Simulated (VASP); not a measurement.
# HfS2 (P-3m1) in VASP: settings compared, part 2 of 2

VASP 6.6.1.

## Step 3: Single point, PBE0

Contents of POSCAR:

```
HfS2
1.0
    3.6396641800      0.0000000000      0.0000000000
   -1.8198320900      3.1520416411      0.0000000000
    0.0000000000      0.0000000000      6.0555624700
Hf S
1 2
Direct
    0.0000000000      0.0000000000      0.0000000000
    0.6666666667      0.3333333333      0.7641306039
    0.3333333333      0.6666666667      0.2358693961
```

Contents of INCAR.step1:

```
PREC = Accurate ; ENCUT = 400
EDIFF = 1E-5 ; ISMEAR = 0
SIGMA = 0.02 ; LREAL = F
LASPH = T ; NELM = 120
ALGO = Normal ; ISIF = 2
LWAVE = T ; LCHARG = F
NBANDS = 18 ; GGA = PE
GGA_COMPAT = F ; LUSENCCL = F
```

Contents of INCAR.step2:

```
PREC = Accurate ; ENCUT = 400
EDIFF = 1E-6 ; ISMEAR = 0
SIGMA = 0.02 ; LREAL = F
LASPH = T ; NELM = 120
ALGO = Normal ; ISIF = 2
LWAVE = F ; LCHARG = F
GGA = PE ; LHFCALC = T
AEXX = 0.25 ; PRECFOCK = Normal
NBANDS = 18 ; ISTART = 1
GGA_COMPAT = F ; LUSENCCL = F
```

Contents of KPOINTS:

```
regular mesh
0
Gamma
  6 6 4
```

Potentials or basis: VASP PAW PBE potentials, release 64 (Hf_pv, S).

Run with:

```
> cat potpaw_PBE.64/Hf_pv/POTCAR potpaw_PBE.64/S/POTCAR > POTCAR
> cp INCAR.step1 INCAR
> mpirun -np 1 vasp_std > vasp.out
> cp INCAR.step2 INCAR
> mpirun -np 1 vasp_std > vasp.out
```

OUTCAR:

```text
PREC = Accurate
   ENCUT = 400
   EDIFF = 1E-6
   ISMEAR = 0
   LREAL = F
   LASPH = T
   NELM = 120
   ISIF = 2
   GGA = PE
   LHFCALC = T
   AEXX = 0.25
   PRECFOCK = Normal
   ISTART = 1

 ion  position               nearest neighbor table
   1  0.000  0.000  0.000-   2 2.54   3 2.54   3 2.54   2 2.54   2 2.54   3 2.54
   2  0.667  0.333  0.764-   1 2.54   1 2.54   1 2.54
   3  0.333  0.667  0.236-   1 2.54   1 2.54   1 2.54

  LATTYP: Found a hexagonal cell.
 ALAT       =     3.6396641800
 C/A-ratio  =     1.6637695596

  Lattice vectors:

 A1 = (   3.6396641800,   0.0000000000,   0.0000000000)
 A2 = (  -1.8198320900,   3.1520416411,   0.0000000000)
 A3 = (   0.0000000000,   0.0000000000,   6.0555624700)

Analysis of symmetry for initial positions (statically):
=====================================================================
 Subroutine PRICEL returns:
 Original cell was already a primitive cell.

 Routine SETGRP: Setting up the symmetry group for a
 hexagonal supercell.

 Subroutine GETGRP returns: Found 12 space group operations
 (whereof 12 operations were pure point group operations)
 out of a pool of 24 trial point group operations.

The static configuration has the point symmetry D_3d.

Analysis of symmetry for dynamics (positions and initial velocities):
=====================================================================
 Subroutine PRICEL returns:
 Original cell was already a primitive cell.

 Routine SETGRP: Setting up the symmetry group for a
 hexagonal supercell.

 Subroutine GETGRP returns: Found 12 space group operations
 (whereof 12 operations were pure point group operations)
 out of a pool of 24 trial point group operations.

The dynamic configuration has the point symmetry D_3d.

 Subroutine INISYM returns: Found 12 space group operations
 (whereof 12 operations are pure point group operations),
 and found     1 'primitive' translations

----------------------------------------------------------------------------------------

                                     Primitive cell

  volume of cell :      69.4717

  direct lattice vectors                    reciprocal lattice vectors
     3.639664180  0.000000000  0.000000000     0.274750623  0.158627346 -0.000000000
    -1.819832090  3.152041641  0.000000000     0.000000000  0.317254692  0.000000000
     0.000000000  0.000000000  6.055562470     0.000000000 -0.000000000  0.165137426

  length of vectors
     3.639664180  3.639664180  6.055562470     0.317254692  0.317254692  0.165137426

  position of ions in fractional coordinates (direct lattice)
     0.000000000  0.000000000  0.000000000
     0.666666667  0.333333333  0.764130604
     0.333333333  0.666666667  0.235869396

  ion indices of the primitive-cell ions
   primitive index   ion index
[... 26 lines left out ...]
 ===========================================

 Found     24 irreducible k-points:

 Following reciprocal coordinates:
            Coordinates               Weight
  0.000000  0.000000  0.000000      1.000000
  0.166667  0.000000  0.000000      6.000000
  0.333333  0.000000  0.000000      6.000000
  0.500000  0.000000  0.000000      3.000000
  0.166667  0.166667  0.000000      6.000000
  0.333333  0.166667  0.000000     12.000000
[... 16 lines left out ...]
  0.333333  0.166667  0.500000     12.000000
  0.333333  0.333333  0.500000      2.000000
   k-points           NKPTS =     24   k-points in BZ     NKDIM =    144   number of bands    NBANDS=     18
   number of dos      NEDOS =    301   number of ions     NIONS =      3
   total plane-waves  NPLWV =  23040
   dimension x,y,z NGX =    24 NGY =   24 NGZ =   40
   dimension x,y,z NGXF=    48 NGYF=   48 NGZF=   80
   ions per type =               1   2
   NGX,Y,Z   is equivalent  to a cutoff of  10.96, 10.96, 10.98 a.u.
   NGXF,Y,Z  is equivalent  to a cutoff of  21.92, 21.92, 21.96 a.u.
 SYSTEM =  unknown system
   PREC   = accura    normal or accurate (medium, high low for compatibility)
   ISTART =      1    job   : 0-new  1-cont  2-samecut
   ICHARG =      0    charge: 1-file 2-atom 10-const
   ISPIN  =      1    spin polarized calculation?
   LNONCOLLINEAR =      F non collinear calculations
   LSORBIT =      F    spin-orbit coupling
   LASPH  =      T    aspherical Exc in radial PAW
   ENCUT  =  400.0 eV  29.40 Ry    5.42 a.u.   5.94  5.94  9.88*2*pi/ulx,y,z
   NELM   =    120;   NELMIN=  2; NELMDL=  0     # of ELM steps
   EDIFF  = 0.1E-05   stopping-criterion for ELM
   LREAL  =      F    real-space projection
   EDIFFG = 0.1E-04   stopping-criterion for IOM
   NSW    =      0    number of steps for IOM
   IBRION =     -1    ionic relax: 0-MD 1-quasi-New 2-CG
   NFREE  =      0    steps in history (QN), initial steepest desc. (CG)
   ISIF   =      2    stress and relaxation
   ISYM   =      3    0-nonsym 1-usesym 2-fastsym
   POTIM  = 0.5000    time-step for ionic-motion
   TEBEG  =    0.0;   TEEND  =   0.0 temperature during run
   PSTRESS=    0.0 pullay stress
   NELECT =      22.0000    total number of electrons
   NUPDOWN=      -1.0000    fix difference up-down
   EMIN   =  10.00;   EMAX   =-10.00  energy-range for DOS
   EFERMI =   0.00;   METHOD = LEGACY
   ISMEAR =     0;   SIGMA  =   0.02  broadening in eV -4-tet -1-fermi 0-gaus
   EFERMI_NEDOS =   21; number of points for ismear=-14 and -15
   IALGO  =     38    algorithm
   IMIX   =      1    mixing-type and parameters
     AMIX     =   0.40;   BMIX     =  1.00
     AMIX_MAG =   1.60;   BMIX_MAG =  1.00
  volume/ion in A,a.u.               =      23.16       156.27
  Fermi-wavevector in a.u.,A,eV,Ry     =   1.115869  2.108686 16.941474  1.245163
  Thomas-Fermi vector in A             =   2.252478
   LORBIT       =      0    0 simple, 1 ext, 2 COOP (PROOUT), +10 PAW based schemes
   GGA     = PE    functional components
   LHFCALC =     T    Hartree Fock is set to
   PRECFOCK=normal    Normal, Fast or Accurate (Low or Medium for compatibility)
   ENCUT4O =  -1.0   cutoff for four orbital integrals eV
   NKREDX  =     1    reduce k-point grid by
   NKREDY  =     1    reduce k-point grid by
   NKREDZ  =     1    reduce k-point grid by
   AEXX    =    0.2500 exact exchange contribution
   HFSCREEN=    0.0000 screening length (either q_TF or 0.3 A-1)
   HFSCREENC=   0.0000 screening length for correlation (either q_TF or 0.3 A-1)
   ENCUTFOCK=  -1.0 apply spherical cutoff to Coloumb kernel
   IVDW    =     0    specifies the selected vdW correction
   LEPSILON=     F    determine dielectric tensor
   LRPA    =     F    only Hartree local field effects (RPA)
 non-spin polarized calculation
 Gauss-broadening in eV      SIGMA  =   0.02
  energy-cutoff  :      400.00
  volume of cell :       69.47
 maximum number of plane-waves:      1290
  NGX = 18; NGY = 18; NGZ = 30

 number of electron      22.0000004 magnetization

 Free energy of the ion-electron system (eV)
  ---------------------------------------------------
  ext. energy  EPLUGINS =         0.00000000
  ---------------------------------------------------
  free energy    TOTEN  =       -29.04864935 eV

  energy without entropy =      -29.04864935  energy(sigma->0) =      -29.04864935

 E-fermi :   2.1262     XC(G=0):  -7.4391

 val. band max:        1.9160012960   @ k =   0.0000   0.0000   0.0000
 cond. band min:       4.6483710141   @ k =   0.5000   0.0000   0.5000
 fundamental gap:      2.7323697182
 Fermi energy:         2.1262272498

 k-point     1 :       0.0000    0.0000    0.0000
  band No.  band energies     occupation
      1     -30.8643      2.00000
      2     -30.7281      2.00000
      3     -30.7281      2.00000
      4     -12.4826      2.00000
      5     -10.6512      2.00000
      6      -3.1328      2.00000
[... 481 lines left out ...]
      5     -10.7710      2.00000
      6      -2.1848      2.00000
[... 10 lines left out ...]
     17      12.0900      0.00000
     18      12.7450      0.00000

------------------------ aborting loop because EDIFF is reached ----------------------------------------

  FORCE on cell =-STRESS in cart. coord.  units (eV):
  Direction    XX          YY          ZZ          XY          YZ          ZX
  --------------------------------------------------------------------------------------
  -------------------------------------------------------------------------------------
  Total       -0.2228585     -0.2228585      0.1091803     -0.0000000     -0.0000000      0.0000000
  in kB       -5.1396310     -5.1396310      2.5179493     -0.0000000     -0.0000000      0.0000000
  external PRESSURE =      -2.5871043 kB  Pullay stress =       0.0000000 kB

 VOLUME and BASIS-vectors are now :
 -----------------------------------------------------------------------------
  energy-cutoff  :      400.00
  volume of cell :       69.47
      direct lattice vectors                 reciprocal lattice vectors
     3.639664180  0.000000000  0.000000000     0.274750623  0.158627346 -0.000000000
    -1.819832090  3.152041641  0.000000000     0.000000000  0.317254692  0.000000000
     0.000000000  0.000000000  6.055562470     0.000000000 -0.000000000  0.165137426

 POSITION                                       TOTAL-FORCE (eV/Angst)
 -----------------------------------------------------------------------------------
      0.00000      0.00000      0.00000         0.000000      0.000000      0.000000
      1.81983      1.05068      4.62724        -0.000000      0.000000      0.076739
     -0.00000      2.10136      1.42832         0.000000     -0.000000     -0.076739
 -----------------------------------------------------------------------------------
    total drift:                                0.000000      0.000000      0.000007

  FREE ENERGIE OF THE ION-ELECTRON SYSTEM (eV)
  ---------------------------------------------------
  free  energy   TOTEN  =       -29.0486493533 eV

  energy  without entropy=      -29.0486493533  energy(sigma->0) =      -29.04864935
```

It took 40 min on 1 × NVIDIA H100 80GB with 1 thread of AMD EPYC 7R13 (Zen 3), shared host; peak memory 1.2 GiB.

What came out:

- Free energy: -29.0486 eV
- Pressure: -0.3 GPa
- Largest force: 0.077 eV/Å
- Band gap on the k mesh: 2.73 eV (least direct gap 3.60 eV)

Forces on the atoms (eV/Å):
```
Hf   0.000  0.000  0.000
S    0.000  0.000  0.077
S    0.000  0.000 -0.077
```

Levels at points of the mesh, in eV from the valence-band top:
| k point | band 9 | band 10 | band 11 | band 12 | band 13 | band 14 |
| --- | --- | --- | --- | --- | --- | --- |
| (0.00, 0.00, 0.00) | -0.04 | 0.00 | 0.00 | 3.68 | 3.68 | 4.46 |
| (0.50, 0.00, 0.00) | -2.61 | -1.94 | -1.38 | 2.87 | 5.94 | 5.95 |
| (0.00, 0.00, 0.50) | -1.73 | -0.10 | -0.10 | 3.65 | 3.65 | 4.72 |
| (0.50, 0.00, 0.50) | -2.51 | -1.19 | -1.01 | 2.73 | 5.93 | 5.99 |

Caveat: the PAW data sets were made with another functional, which shifts forces and pressure a little; spin-orbit coupling is left out, which moves the levels of the heavy elements; this functional lacks dispersion, which binds layers or chains, so the pressure and a relaxed spacing across them are unreliable. A k mesh can miss the band edges.
